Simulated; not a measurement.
Crystal: TiS.

```
Ti S
1.0
     3.26717    0.00000    0.00000
    -1.63359    2.82945    0.00000
     0.00000    0.00000    3.21706
Ti S
1 1
Direct
  0.66667 0.33333 0.00000
  0.00000 0.00000 0.50000
```

The cell comes from a database or a generator and needn't be the stable form of this composition.

A run of the program on this cell left the log below. Logs are shortened: lines on timing, memory, paths and dates and some standing lists are left out, and cuts for length are marked.

```text
Warning: RAYON_NUM_THREADS=1 ignored (pool sized by the plan → 1); use --threads N
scf.n_extra_bands = 6 over 9 filled bands (N_el = 18.0): the run solves 15 bands
Engine: dft, aarch64-unknown-linux-gnu
Pseudopotentials: kind: paw, level: accurate
Pseudopotential: Ti, paw, valence charge 12, recommended cutoff 910 eV (high), Ti.paw
Pseudopotential: S, paw, valence charge 6, recommended cutoff 580 eV (normal), S.paw#accurate
Functional definition: PBE
  parameter kappa = 0.804
  parameter beta = 0.06672455060314922
  exchange = pbe_x(kappa = kappa, mu = beta*pi^2/3)
  correlation = pbe_c(beta = beta)
Crystal: 2 atoms, lattice volume = 29.740 Å³
Basis set: ecut = 910 eV, 1815 PW (Γ), exchange–correlation on 72×72×64 points (8 copies of the dense FFT grid, shifted against one another)
Bands: 15, of which v1, the nominal top of the filled ones, is band 9 counted from 1 (8 counted from 0)
Symmetry: 12 space group operations
Space group: P-6m2 (ITA 187), of the structure as read, at distance tolerance 3.1e-5 Å
k-points: 60 of 648 (time reversal used)
Non-local potential: Ti, projectors of the file, l = 0: 2, l = 1: 2, l = 2: 2, l = 3: 1
Non-local potential: S, projectors of the file, l = 0: 3, l = 1: 3, l = 2: 2, l = 3: 1, l = 4: 1
PAW form: soft (Blöchl's): semilocal exchange-correlation on the pseudo side does not see the compensation charge
PAW one-centre angular grid: Ti, 590 points (default); XC on 64 Gauss nodes
PAW one-centre angular grid: S, 194 points (default); XC on 64 Gauss nodes
Initial density: superposition of atomic densities (chi_scale 0.1, normalization cell, long waves kept (reshape's long-wave potential 0.00 eV rms))
Initial wavefunctions: pseudopotential atomic-orbital guess
Functional: x = pbe(κ = 0.804, μ = 0.2195149727645171), c = pbe(β = 0.06672455060314922)
SCF iter   1: F=—  HF=-3398.074498 eV  |F-HF|=—  |Δ(HF+E_count)|=         —  Δρ=8.99e-2  dr2=3.38e0  ethr=3.10e-3  ⟨swp⟩=5.2  Hψ=4832  notcnv=0
preconditioner: auto → none  [insulator: Δε(μ)=0.095 eV  Ē_g=10.293 eV  σ=0.010 eV  W_gap=0.56  n_scr=8 (ndim 8)  ℏωp=21.5 eV  f_vac=0.000  D(μ)=0.45/eV (n_scr^D=0)  ε∞_Penn≈5.4]
SCF iter   2: F=—  HF=-3398.537080 eV  |F-HF|=—  |Δ(HF+E_count)|=   4.63e-1  Δρ=1.04e-1  dr2=4.00e0  ethr=3.10e-3  ⟨swp⟩=3.0  Hψ=2429  notcnv=0  defer=105
SCF iter   3: F=—  HF=-3397.948524 eV  |F-HF|=—  |Δ(HF+E_count)|=   5.89e-1  Δρ=1.88e-2  dr2=7.33e-2  ethr=3.10e-3  ⟨swp⟩=3.0  Hψ=2232  notcnv=0  defer=99
SCF iter   4: F=—  HF=-3398.247905 eV  |F-HF|=—  |Δ(HF+E_count)|=   2.99e-1  Δρ=1.47e-2  dr2=9.64e-2  ethr=4.07e-4  ⟨swp⟩=2.1  Hψ=1646  notcnv=0  defer=99
SCF iter   5: F=—  HF=-3398.230923 eV  |F-HF|=—  |Δ(HF+E_count)|=   1.70e-2  Δρ=2.70e-3  dr2=2.40e-3  ethr=4.07e-4  ⟨swp⟩=2.3  Hψ=1360  notcnv=0  defer=99
SCF iter   6: F=—  HF=-3398.232122 eV  |F-HF|=—  |Δ(HF+E_count)|=   1.20e-3  Δρ=3.06e-3  dr2=3.56e-3  ethr=1.34e-5  ⟨swp⟩=2.2  Hψ=1556  notcnv=0  defer=102
SCF iter   7: F=—  HF=-3398.231548 eV  |F-HF|=—  |Δ(HF+E_count)|=   5.75e-4  Δρ=7.20e-4  dr2=2.22e-4  ethr=1.34e-5  ⟨swp⟩=2.9  Hψ=1474  notcnv=0  defer=102
SCF iter   8: F=—  HF=-3398.231519 eV  |F-HF|=—  |Δ(HF+E_count)|=   2.87e-5  Δρ=1.06e-4  dr2=1.91e-6  ethr=1.23e-6  ⟨swp⟩=1.9  Hψ=1089  notcnv=0  defer=102
SCF iter   9: F=—  HF=-3398.231520 eV  |F-HF|=—  |Δ(HF+E_count)|=   1.15e-6  Δρ=1.10e-5  dr2=2.01e-8  ethr=5.56e-10  ⟨swp⟩=8.2  Hψ=4763  notcnv=0
SCF iter  10: F=-3398.231520 eV  HF=-3398.231520 eV  |F-HF|=3.40e-9  |Δ(HF+E_count)|=   5.83e-9  Δρ=3.46e-6  dr2=4.19e-9  ethr=1.12e-10  ⟨swp⟩=2.2  Hψ=2940  notcnv=0
SCF 1 converged in 10 iterations: F = -3398.231520 eV  dr2 = 4.19e-9
  greatest PAW one-centre occupation: 0.926 electrons in one spin orbital (limit 2), on the Ti atom at site 0 (counted from 0), in its partial waves of l = 0
NSCF: frozen V_eff on 129 k-points
SCF converged after 10 iterations
Free energy (F): -3398.231520 eV
Harris-Foulkes:  -3398.231520 eV  (|F-HF|=3.40e-9)
Internal energy: -3398.231488 eV  (E = F + TS)
E sigma→0 (E₀):  -3398.231504 eV
Entropy (-TS):   -0.000032 eV (-0.016 meV/atom)
Fermi energy:    13.425540 eV
--- Per-component energies (eV) ---
  E_band       = -131.667800
  E_kinetic    = 601.448070
  E_local      = -1479.866731  (includes V_loc(G=0)·N_el)
  E_nonlocal   = 369.980638
  E_hartree    = 395.827701
  E_xc         = -289.771651
  E_vxc        = -312.856863  (∫ρ·V_xc dr)
  E_hubbard    = 6.519550  (on-site DFT+U / exact-exchange correction)
  E_vhub       = -0.278474  (the Hubbard potential's part of the band-sum identity)
  E_paw        = -1568.345421  (= ΣΔE_a, less E_core_relax)
  E_vpaw       = -101.752063  (= ΣTr[D̂ρ^β], less what the cores' own moments, if any, meet on the grid)
  E_core_relax = -0.000423  (the energy of the cores' relaxation)
  E_aug_tail   = -0.000001  (compensation charges beyond the density's cutoff)
  E_ewald      = -1434.023219
  E_smearing   = -0.000032  (= −TS)
  E_closure    = -0.000000  (closes the sum)
  Σ components = -3398.231520   (vs F -3398.231520, Δ=0.00e0)
--- Forces (eV/Å), atoms counted from 1 ---
  atom   1  Ti    -0.00000000     0.00000000    -0.00000000
  atom   2  S      0.00000000     0.00000000    -0.00000000
  max |Σ_I F_I| component: 1.11e-16 eV/Å
--- Stress (GPa, compression-positive) ---
        2.418799       0.000000      -0.000000
        0.000000       2.418799       0.000000
       -0.000000       0.000000       0.531189
  P = ⅓ Tr σ = 1.7896 GPa (17.896 kbar)
--- Band table (eV; the first three rows and the last of 60) ---
  k-point 0: bands = ["-43.7043", "-19.9980", "-19.8683", "-19.8683", "-2.2025", "10.3237", "10.3237", "10.8222", "10.8553", "15.1059", "15.1059", "16.0819", "16.0819", "17.3874", "21.3176"]
  k-point 1: bands = ["-43.7043", "-20.0276", "-19.8658", "-19.8658", "-2.0292", "9.1646", "10.4251", "10.4251", "12.1691", "14.5315", "14.5315", "16.4155", "16.4155", "17.7969", "21.8965"]
  k-point 2: bands = ["-43.7154", "-20.0959", "-19.8600", "-19.8600", "-1.5830", "7.3539", "10.6858", "10.6858", "13.3481", "13.8138", "13.8138", "16.3675", "16.3675", "18.6019", "22.8607"]
  k-point 59: bands = ["-43.6669", "-20.1249", "-19.9935", "-19.9736", "0.3465", "7.3296", "7.4398", "8.7865", "13.2546", "15.2494", "16.1286", "16.6886", "17.6940", "17.8424", "17.9888"]
Occupation matrices written to <dir>
```

Problem. Write the input and the command behind it.

Solution. Band structure with PBE+U, no spin polarisation. The files as run (others can give the same):

input.yaml
```yaml
crystal:
  lattice:
    - [3.2671707815, 0.0, 0.0]
    - [-1.6335853908, 2.8294528953, 0.0]
    - [0.0, 0.0, 3.21706211]
  atoms:
    - { symbol: Ti, position: [0.6666666667, 0.3333333333, 0.0] }
    - { symbol: S, position: [0.0, 0.0, 0.5] }
hamiltonian:
  xc: pbe
  pseudopotentials: { kind: paw, level: accurate }
  hubbard:
    sites: [{ species: Ti, l: d, u_eff: 5.3 }]
    projectors: atomic
    double_counting: fll
kpoints:
  mp_grid: { grid: [9, 9, 8] }
  band_path:
    path:
      - [[0.0, 0.0, 0.0], [0.5, 0.0, 0.0], [0.3333333333, 0.3333333333, 0.0], [0.0, 0.0, 0.0], [0.0, 0.0, 0.5], [0.5, 0.0, 0.5], [0.3333333333, 0.3333333333, 0.5], [0.0, 0.0, 0.5]]
      - [[0.5, 0.0, 0.5], [0.5, 0.0, 0.0]]
      - [[0.3333333333, 0.3333333333, 0.0], [0.3333333333, 0.3333333333, 0.5]]
    npoints: 14
scf:
  occupations: { method: gaussian, width: 0.01 }
  n_extra_bands: 6
output:
  forces: true
  stress: true
  eigenvalues: true
  fatbands: false
```

Potentials or basis: built-in PAW earlier set.
Run with:
```sh
$ dft run input.yaml --threads 1 --pin off --max-ram 2560MiB --backend cpu --events-out ev --progress --plain --runs-dir out
```

Caveat: U without spin polarisation on a metal has little footing.

The PBE+U band structure behind this (2 atoms in its input) took 16 s (wall time) on one thread of Arm Neoverse V2, with a peak memory of 0.42 GiB. The host was shared, so the time is rough. The program was a development build.
